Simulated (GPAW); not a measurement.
# Si (P-1) in GPAW: single point with PBE

Aim: the single point of Si with PBE.

Program: GPAW 26.7.0. These are calculated values, not measurements. Logs are shortened: lines on timing, memory, paths and dates and some standing lists are left out, and cuts for length are marked. The log counts tension as positive stress, the text compression.

### 1 The cell of the first run

The typed cell holds 1 atom: a = 2.622 Å, b = 2.745 Å, c = 2.618 Å, α = 102.53°, β = 99.83°, γ = 125.45°.

This isn't the form of Si at room conditions, which is diamond.

### 2 Single point, PBE (cell sheared at random, sigma 0.06, atoms nudged by 0.01 Å)

Contents of run.py:

```python
from ase.dft.bandgap import bandgap
from ase.io import read, write
from ase.units import GPa
from gpaw import GPAW, PW

atoms = read('Si.xyz')

calc = GPAW(mode=PW(450),
            xc='PBE',
            kpts={'size': (11, 10, 9), 'gamma': True},
            occupations={'name': 'fermi-dirac', 'width': 0.05},
            nbands=8,
            maxiter=120,
            txt='gpaw.txt')
atoms.calc = calc
energy = atoms.get_potential_energy()
forces = atoms.get_forces()
stress = atoms.get_stress()
calc.write('gs.gpw')
write('result.traj', atoms)
print(f'Energy: {energy:.6f} eV')
print('Forces (eV/A):')
print(forces.round(4))
print('Stress (GPa):', (stress / GPa).round(3))
print('Fermi level:', round(calc.get_fermi_level(), 4), 'eV')
print(f'Gap: {bandgap(calc)[0]:.4f} eV, direct: {bandgap(calc, direct=True)[0]:.4f} eV')
```

Contents of Si.xyz:

```xyz
1
Lattice="-1.6322467100 1.6887678500 1.1666669100 1.7308028500 -1.6932995100 1.2936920400 1.6246017100 1.6856545100 -1.1722508300" Properties=species:S:1:pos:R:3 pbc="T T T"
Si     0.0000000000      0.0000000000      0.0000000000
```

Potentials or basis: GPAW PAW data sets (gpaw-data 1.2.1), pw.

Run with:

```
> OMP_NUM_THREADS=1 python run.py
```

gpaw.txt:

```text
__  _  _
 | _ |_)|_||  |
 |__||  | ||/\| - 26.7.0

Input parameters:
  mode=PW(ecut=450.00000000000006),
  kpts=MonkhorstPack(size=(11, 10, 9), gamma=True),
  maxiter=120,
  nbands=8,
  occupations=Occupations(name='fermi-dirac', width=0.05),
  xc=XC(name='PBE')

Diagonalizing LCAO Hamiltonian
Converting LCAO to pw mode

       Si

Atoms  # Å, Bohr magnetons
|   | symbol |        x |        y |        z |    initial magnetic moments |
|---|--------|----------|----------|----------|-----------------------------|
| 0 |     Si | 0.000000 | 0.000000 | 0.000000 | ( 0.0000,  0.0000,  0.0000) |

Unit cell  # Å
| periodic |         x |         y |         z |  lengths |     angles |
|----------|-----------|-----------|-----------|----------|------------|
|      yes | -1.632247 |  1.688768 |  1.166667 | 2.622456 | 102.526825 |
|      yes |  1.730803 | -1.693300 |  1.293692 | 2.745283 |  99.834070 |
|      yes |  1.624602 |  1.685655 | -1.172251 | 2.618193 | 125.447958 |

Number of symmetries: 2
Symmetry operations  # r_c * U_cc + t_c -> r_c
|   | kind |            matrix            |
|---|------|------------------------------|
| 0 |  E   |  1, 0, 0,  0, 1, 0,  0, 0, 1 |
| 1 |  i   | -1, 0, 0,  0,-1, 0,  0, 0,-1 |

BZ-sampling:
  Number of BZ points: 990
  Number of IBZ points: 496

  Monkhorst-Pack size: [11, 10, 9]
  Monkhorst-Pack shift: [0.0, 0.05, 0.0]

K-points  # in reciprocal-cell coordinates
|     |                                coordinates |     weight |
|-----|--------------------------------------------|------------|
|   0 | (  0.00000000,   0.00000000,   0.00000000) | 0.00101010 |
|   1 | (  0.00000000,   0.00000000,   0.11111111) | 0.00202020 |
|   2 | (  0.00000000,   0.00000000,   0.22222222) | 0.00202020 |
|   3 | (  0.00000000,   0.00000000,   0.33333333) | 0.00202020 |
|   4 | (  0.00000000,   0.00000000,   0.44444444) | 0.00202020 |
|   5 | (  0.00000000,   0.10000000,  -0.44444444) | 0.00202020 |
|   6 | (  0.00000000,   0.10000000,  -0.33333333) | 0.00202020 |
|   7 | (  0.00000000,   0.10000000,  -0.22222222) | 0.00202020 |
|   8 | (  0.00000000,   0.10000000,  -0.11111111) | 0.00202020 |
|   9 | (  0.00000000,   0.10000000,   0.00000000) | 0.00202020 |
| ... |                                            |            |
| 495 | (  0.45454545,   0.50000000,   0.44444444) | 0.00202020 |

Plane wave coefficients: 310
Cutoff: 450.00000000000006 eV

Spin-components: 1 (collinear spins)
Bands:           8
Projectors:      5
Spin-degeneracy: 2
Datatype:        complex128

Parallelization:
  kpt:    1
  domain: 1
  band:   1

Density:
  Valence electrons: 4.0
  Components: 1
  Grid points: [14 14 14]
  Charge: 0.0  # |e|

Potential:
  Grid points: [14 14 14]

species:
  Si:
    name:    Silicon
    Z:       14.0
    valence: 4
    core:    10
    charge:  0.0  # [|e|]
    compensation charges:
      type: gauss
      rc: 0.33  # [Å]
      lmax: 2
    cutoffs:
      filter: 1.86  # [Å]
      core: 2.06  # [Å]
    projectors
    | kind |    occ | energy [eV] | rcut [Å] |
    |------|--------|-------------|----------|
    |   3s |  2.000 |     -10.812 |    1.058 |
    |   3p |  2.000 |      -4.081 |    1.058 |
    |    s |        |      16.399 |    1.058 |
    |    p |        |      23.130 |    1.058 |
    |    d |        |       0.000 |    1.058 |

    Using partial waves for Si as LCAO basis

Reference energy: -7886.344250  # eV

eigensolver:
  PPCG
  Converge bands: occupied
  niter=2

density mixing:
  MSR1-Mixer
  Pratt-step length: 0.05
  Maximum mixing coefficient: 0.75
  Old densities: 10
  SVD Regularization: 0.005
  Good broyden scale: 1.0
  Trust region scale: 1.0
  Backstep threshold: 4.0
  History deletion threshold: 6.0
  Fourier metric: weight=20.0, sigma=0.015

occupation numbers:
  Fermi-Dirac:
    width: 0.0500  # eV

poisson solver:
  ecut: 3600.0000000000005  # eV

xc functional:
  name: PBE with 2 nearest neighbor stencil

convergence criteria:
- Maximum [total energy] change in last 3 cyles: 0.0005 eV / valence electron
- Maximum integral of absolute [dens]ity change: 0.0001 electrons / valence electron
- Maximum integral of absolute [eigenst]ate change: 4e-08 eV^2 / valence electron
maximum number of iterations: 120

SCF iterations
|iter     | |      energy | eigst |  dens |
|---------|-|-------------|-------|-------|
|iter:   1| |   -4.877471 | +0.05 |       |
|iter:   2| |   -4.878969 | -3.10 | -1.13 |
|iter:   3| |   -4.883476 | -3.40 | -1.16 |
|iter:   4| |   -4.884189 | -4.13 | -1.69 |
|iter:   5| |   -4.884196c| -6.10 | -2.75 |
|iter:   6| |   -4.884197c| -7.45c| -3.40 |
|iter:   7| |   -4.884197c| -8.34c| -4.13c|

Converged in 7 steps
Energy contributions relative to reference atoms: (reference = -7886.344250)

Energy contributions:
  Kinetic:           5.898085
  Coulomb:          -3.719669
  Zero:             -0.025250
  External:          0.000000
  Xc:               -7.035440
  Entropy:          -0.003846
  Spinorbit:         0.000000
  ----------------------------
  Free energy:      -4.886120
  Extrapolated:     -4.884197

dipole moment: (-3.757833, -3.666164, -2.809084)  # |e|*Ang

Fermi level: 9.870
Eigenvalues  # (at kpt = [0.000, 0.000, 0.000])
| band index |      eig [eV] | occ [0-2] |
|------------|---------------|-----------|
|          0 |        -4.941 |     2.000 |
|          1 |        18.149 |     0.000 |
|          2 |        18.587 |     0.000 |
|          3 |        18.800 |     0.000 |
|          4 |        21.183 |     0.000 |
|          5 |        25.273 |     0.000 |
|          6 |        26.992 |     0.000 |
|          7 |        27.303 |     0.000 |

No gap
No difference between direct/indirect transitions

Forces  # eV/Ang
|       x |       y |       z |
|---------|---------|---------|
| 0.00000 | 0.00000 | 0.00000 |  # Si   0

Stress tensor  # eV/Ang^3
|         x |         y |         z |
|-----------|-----------|-----------|
| -0.020975 | -0.006019 |  0.001801 |
| -0.006019 | -0.021643 | -0.005197 |
|  0.001801 | -0.005197 | -0.080965 |

# Writing to gs.gpw (mode='')
```

stdout:

```text
Energy: -4.884197 eV
Forces (eV/A):
[[0. 0. 0.]]
Stress (GPa): [ -3.361  -3.468 -12.972  -0.833   0.289  -0.964]
Fermi level: 9.8699 eV
Gap: 0.0000 eV, direct: 0.0000 eV
```

Run time: 25 s. Hardware: 1 thread of Arm Neoverse V1, shared host; peak memory 0.15 GiB.

What came out:

```yaml
Free_energy: -4.8861 eV
Pressure: 6.6 GPa
Band_gap_on_the_k_mesh: none (metal or under the smearing width)
```

Levels at points of the mesh, in eV from the Fermi level:
```
           k point  band 1  band 2  band 3  band 4  band 5
(0.00, 0.00, 0.00)  -14.81    8.28    8.72    8.93   11.31
(0.00, 0.50, 0.00)   -6.63   -6.17    5.63    6.21    6.54
```

Caveat: the cutoff is short for stress and forces, so pressures can be off by a GPa or more.
